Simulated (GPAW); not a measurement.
# Zr (P6_3/mmc) in GPAW: notebook

The runs below take Zr through relaxation of cell and atoms, single point, with PBEsol+D4, RPBE+D3(BJ), BLYP+D4, PBE.

All numbers are computed with GPAW 26.7.0; they aren't measurements. Logs are shortened: lines on timing, memory, paths and dates and some standing lists are left out, and cuts for length are marked. The log counts tension as positive stress, the text compression.

## Step 1: The structure

It takes space group P6_3/mmc (No. 194, hexagonal). The conventional cell has a = 3.232 Å, b = 3.232 Å, c = 5.147 Å, α = 90.00°, β = 90.00°, γ = 120.00°. Zr (site symmetry -6m2) has 12 Zr at 3.18 to 3.23 Å as nearest neighbours.

## Step 2: Relaxation of cell and atoms, PBEsol+D4

Input file run.py:

```python
from ase.calculators.mixing import SumCalculator
from ase.filters import FrechetCellFilter
from ase.io import read, write
from ase.optimize import FIRE
from dftd4.ase import DFTD4
from gpaw import GPAW, PW, setup_paths

setup_paths.insert(0, '.')

atoms = read('POSCAR')

calc = GPAW(mode=PW(600),
            xc='PBEsol',
            kpts={'size': (9, 9, 5), 'gamma': True},
            occupations={'name': 'fermi-dirac', 'width': 0.05},
            nbands=24,
            convergence={'density': 1e-05, 'forces': 0.0001},
            maxiter=150,
            txt='gpaw.txt')
atoms.calc = SumCalculator([calc, DFTD4(method='pbesol')])
opt = FIRE(FrechetCellFilter(atoms), trajectory='relax.traj', logfile='-')
done = opt.run(fmax=0.01, steps=40)
calc.write('gs.gpw')
write('result.traj', atoms)
print('Converged:', done)
print('Cell:', atoms.cell.cellpar().round(4))
print('Volume:', round(atoms.get_volume(), 4))
print(atoms.get_scaled_positions().round(5))
```

Input file POSCAR:

```
Zr
1.0
    3.2320000000      0.0000000000      0.0000000000
   -1.6160000000      2.7989941050      0.0000000000
    0.0000000000      0.0000000000      5.1470000000
Zr
2
Direct
    0.6666666667      0.3333333333      0.7500000000
    0.3333333333      0.6666666667      0.2500000000
```

Potentials or basis: PAW data sets generated in the run's folder for this functional, pw.

The run is started by

```console
$ gpaw-setup -f PBEsol Zr
$ OMP_NUM_THREADS=1 python run.py
```

gpaw.txt:

```text
__  _  _
 | _ |_)|_||  |
 |__||  | ||/\| - 26.7.0

Input parameters:
  mode=PW(ecut=600.0),
  convergence={'density': 1e-05, 'forces': 0.0001},
  kpts=MonkhorstPack(size=(9, 9, 5), gamma=True),
  maxiter=150,
  nbands=24,
  occupations=Occupations(name='fermi-dirac', width=0.05),
  xc=XC(name='PBEsol')

Diagonalizing LCAO Hamiltonian
Converting LCAO to pw mode

           Zr

        Zr

Atoms  # Å, Bohr magnetons
|   | symbol |         x |        y |        z |    initial magnetic moments |
|---|--------|-----------|----------|----------|-----------------------------|
| 0 |     Zr |  1.616000 | 0.932998 | 3.860250 | ( 0.0000,  0.0000,  0.0000) |
| 1 |     Zr | -0.000000 | 1.865996 | 1.286750 | ( 0.0000,  0.0000,  0.0000) |

Unit cell  # Å
| periodic |         x |        y |        z |  lengths |     angles |
|----------|-----------|----------|----------|----------|------------|
|      yes |  3.232000 | 0.000000 | 0.000000 | 3.232000 |  90.000000 |
|      yes | -1.616000 | 2.798994 | 0.000000 | 3.232000 |  90.000000 |
|      yes |  0.000000 | 0.000000 | 5.147000 | 5.147000 | 120.000000 |

Number of symmetries: 12
Symmetry operations  # r_c * U_cc + t_c -> r_c
|    | kind |            matrix            |
|----|------|------------------------------|
|  0 |  σ   |  1, 1, 0,  0,-1, 0,  0, 0, 1 |
|  1 |  S6  |  1, 1, 0, -1, 0, 0,  0, 0,-1 |
|  2 |  E   |  1, 0, 0,  0, 1, 0,  0, 0, 1 |
|  3 |  C2  |  1, 0, 0, -1,-1, 0,  0, 0,-1 |
|  4 |  C2  |  0, 1, 0,  1, 0, 0,  0, 0,-1 |
|  5 |  C3  |  0, 1, 0, -1,-1, 0,  0, 0, 1 |
|  6 |  S6  |  0,-1, 0,  1, 1, 0,  0, 0,-1 |
|  7 |  σ   |  0,-1, 0, -1, 0, 0,  0, 0, 1 |
|  8 |  σ   | -1, 0, 0,  1, 1, 0,  0, 0, 1 |
[... 171 lines left out ...]
Stress tensor  # eV/Ang^3
|        x |        y |        z |
|----------|----------|----------|
| 0.023868 | 0.000000 | 0.000000 |
| 0.000000 | 0.023868 | 0.000000 |
| 0.000000 | 0.000000 | 0.019039 |

Forces  # eV/Ang
|       x |        y |        z |
|---------|----------|----------|
| 0.00000 | -0.00000 |  0.00000 |  # Zr   0
| 0.00000 |  0.00000 | -0.00000 |  # Zr   1

Interpolating wave functions to new cell

           Zr
[... 847 lines left out ...]
Stress tensor  # eV/Ang^3
|         x |         y |         z |
|-----------|-----------|-----------|
| -0.004436 |  0.000000 |  0.000000 |
|  0.000000 | -0.004436 | -0.000000 |
|  0.000000 | -0.000000 | -0.009539 |

Forces  # eV/Ang
|       x |       y |        z |
|---------|---------|----------|
| 0.00000 | 0.00000 | -0.00003 |  # Zr   0
| 0.00000 | 0.00000 |  0.00003 |  # Zr   1

Interpolating wave functions to new cell

           Zr
[... 1860 lines left out ...]
SCF iterations
|iter     | |      energy | eigst |  dens |force |
|---------|-|-------------|-------|-------|------|
|iter:   1| |  -15.912925 | -2.80 |       |      |
|iter:   2| |  -15.912924 | -5.38 | -3.14 |      |
|iter:   3| |  -15.912884c| -5.22 | -3.17 |      |
|iter:   4| |  -15.912883c| -7.00 | -4.05 |      |
|iter:   5| |  -15.912883c| -8.06c| -4.39 |      |
|iter:   6| |  -15.912883c| -9.14c| -5.47c|      |
|iter:   7| |  -15.912883c| -9.59c| -5.90c|-3.73 |
|iter:   8| |  -15.912883c|-10.01c| -6.26c|-3.93 |
|iter:   9| |  -15.912883c|-10.77c| -7.11c|-6.08c|

Converged in 9 steps
Energy contributions relative to reference atoms: (reference = -195675.701761)

Energy contributions:
  Kinetic:           6.856705
  Coulomb:          -7.140375
  Zero:              0.729685
  External:          0.000000
  Xc:              -16.350422
  Entropy:          -0.016950
  Spinorbit:         0.000000
  ----------------------------
  Free energy:     -15.921358
  Extrapolated:    -15.912883
[... 247 lines left out ...]
Stress tensor  # eV/Ang^3
|         x |         y |         z |
|-----------|-----------|-----------|
| -0.005445 |  0.000000 |  0.000000 |
|  0.000000 | -0.005445 |  0.000000 |
|  0.000000 |  0.000000 | -0.004915 |

Forces  # eV/Ang
|        x |       y |        z |
|----------|---------|----------|
| -0.00000 | 0.00000 | -0.00000 |  # Zr   0
|  0.00000 | 0.00000 |  0.00000 |  # Zr   1

Interpolating wave functions to new cell

           Zr
[... 142 lines left out ...]
SCF iterations
|iter     | |      energy | eigst |  dens |force |
|---------|-|-------------|-------|-------|------|
|iter:   1| |  -15.912796 | -7.15 |       |      |
|iter:   2| |  -15.912796 | -8.71c| -4.45 |      |
|iter:   3| |  -15.912795c| -7.69c| -4.48 |      |
|iter:   4| |  -15.912795c| -8.49c| -5.03c|      |
|iter:   5| |  -15.912795c| -8.88c| -5.57c|-5.24c|

Converged in 5 steps
Energy contributions relative to reference atoms: (reference = -195675.701761)
[... 43 lines left out ...]
Stress tensor  # eV/Ang^3
|         x |         y |         z |
|-----------|-----------|-----------|
| -0.005450 |  0.000000 |  0.000000 |
|  0.000000 | -0.005450 |  0.000000 |
|  0.000000 |  0.000000 | -0.004925 |

Forces  # eV/Ang
|        x |       y |        z |
|----------|---------|----------|
| -0.00000 | 0.00000 | -0.00000 |  # Zr   0
|  0.00000 | 0.00000 |  0.00000 |  # Zr   1

Interpolating wave functions to new cell

           Zr
[... 142 lines left out ...]
SCF iterations
|iter     | |      energy | eigst |  dens |force |
|---------|-|-------------|-------|-------|------|
|iter:   1| |  -15.912791 | -6.58 |       |      |
|iter:   2| |  -15.912791 | -8.14c| -4.43 |      |
|iter:   3| |  -15.912791c| -8.45c| -4.46 |      |
|iter:   4| |  -15.912791c| -8.26c| -4.99 |      |
|iter:   5| |  -15.912791c| -9.28c| -5.51c|      |
|iter:   6| |  -15.912791c| -9.70c| -5.98c|-6.16c|

Converged in 6 steps
Energy contributions relative to reference atoms: (reference = -195675.701761)
[... 43 lines left out ...]
Stress tensor  # eV/Ang^3
|         x |         y |         z |
|-----------|-----------|-----------|
| -0.005459 |  0.000000 |  0.000000 |
|  0.000000 | -0.005459 | -0.000000 |
|  0.000000 | -0.000000 | -0.004945 |

Forces  # eV/Ang
|        x |       y |        z |
|----------|---------|----------|
|  0.00000 | 0.00000 |  0.00000 |  # Zr   0
| -0.00000 | 0.00000 | -0.00000 |  # Zr   1

Interpolating wave functions to new cell

           Zr
[... 142 lines left out ...]
SCF iterations
|iter     | |      energy | eigst |  dens |force |
|---------|-|-------------|-------|-------|------|
|iter:   1| |  -15.912785 | -6.25 |       |      |
|iter:   2| |  -15.912785 | -7.82c| -4.40 |      |
|iter:   3| |  -15.912784c| -8.20c| -4.43 |      |
|iter:   4| |  -15.912784c| -7.93c| -4.96 |      |
|iter:   5| |  -15.912784c| -9.10c| -5.48c|      |
|iter:   6| |  -15.912784c| -9.51c| -5.95c|-6.15c|

Converged in 6 steps
Energy contributions relative to reference atoms: (reference = -195675.701761)
[... 201 lines left out ...]
SCF iterations
|iter     | |      energy | eigst |  dens |force |
|---------|-|-------------|-------|-------|------|
|iter:   1| |  -15.912776 | -6.01 |       |      |
|iter:   2| |  -15.912776 | -7.59c| -4.36 |      |
|iter:   3| |  -15.912776c| -8.01c| -4.40 |      |
|iter:   4| |  -15.912776c| -7.70c| -4.92 |      |
|iter:   5| |  -15.912776c| -8.95c| -5.45c|      |
|iter:   6| |  -15.912776c| -9.38c| -5.94c|-4.90c|

Converged in 6 steps
Energy contributions relative to reference atoms: (reference = -195675.701761)
[... 201 lines left out ...]
SCF iterations
|iter     | |      energy | eigst |  dens |force |
|---------|-|-------------|-------|-------|------|
|iter:   1| |  -15.912762 | -5.83 |       |      |
|iter:   2| |  -15.912762 | -7.46c| -4.33 |      |
|iter:   3| |  -15.912761c| -7.88c| -4.36 |      |
|iter:   4| |  -15.912761c| -7.74c| -4.95 |      |
|iter:   5| |  -15.912761c| -8.85c| -5.41c|      |
|iter:   6| |  -15.912761c| -9.33c| -6.02c|-4.38c|

Converged in 6 steps
Energy contributions relative to reference atoms: (reference = -195675.701761)
[... 50 lines left out ...]
Forces  # eV/Ang
|        x |        y |        z |
|----------|----------|----------|
|  0.00000 | -0.00000 |  0.00003 |  # Zr   0
| -0.00000 |  0.00000 | -0.00003 |  # Zr   1

# Writing to gs.gpw (mode='')
```

It took 5.8 min on 1 thread of Arm Neoverse V2, shared host; peak memory 0.4 GiB.

What came out:

- Free energy: -16.1725 eV
- Relaxed volume: 22.21 Å³/atom
- Relaxed cell: a = 3.168 Å, b = 3.168 Å, c = 5.109 Å, α = 90.00°, β = 90.00°, γ = 120.00°
- Space group after relaxing (to 0.05 Å): P6_3/mmc (No. 194)
- Energy gained by relaxing: 14.6 meV/atom
- Ionic steps: 20
- Pressure after relaxing: 0.0 GPa
- Band gap on the k mesh: none (metal or under the smearing width)
- Dispersion energy per atom: -0.126 eV

Step by step:
```csv
step,energy change (eV),largest force (eV/Å),pressure (GPa),volume (Å³)
1,0.0000,0.0000,-4.37,46.56
2,-0.0106,0.0000,-3.53,46.12
3,-0.0234,0.0000,-1.96,45.34
4,-0.0284,0.0000,0.11,44.38
5,-0.0285,0.0000,0.10,44.38
6,-0.0285,0.0000,0.09,44.39
7,-0.0286,0.0000,0.07,44.40
8,-0.0287,0.0000,0.05,44.40
9,-0.0288,0.0000,0.03,44.41
10,-0.0289,0.0000,0.00,44.42
11,-0.0290,0.0000,-0.02,44.43
12,-0.0291,0.0000,-0.05,44.44
13,-0.0292,0.0000,-0.06,44.44
14,-0.0292,0.0000,-0.06,44.44
15,-0.0292,0.0000,-0.03,44.42
16,-0.0292,0.0000,-0.03,44.42
17,-0.0292,0.0000,-0.03,44.42
18,-0.0292,0.0000,-0.03,44.42
19,-0.0292,0.0000,-0.02,44.42
20,-0.0292,0.0000,-0.02,44.42
```

Final structure:
```xyz
2
Lattice="3.1685 0.0000 0.0000 -1.5842 2.7440 0.0000 0.0000 0.0000 5.1086" Properties=species:S:1:pos:R:3 pbc="T T T"
Zr    1.5842    0.9147    3.8315
Zr    0.0000    1.8293    1.2772
```

Caveat: the real-space grid changes only in steps as the cell moves; pairwise dispersion overbinds metals, which lowers pressure and volume.

(Continued in part 2 of 2.)
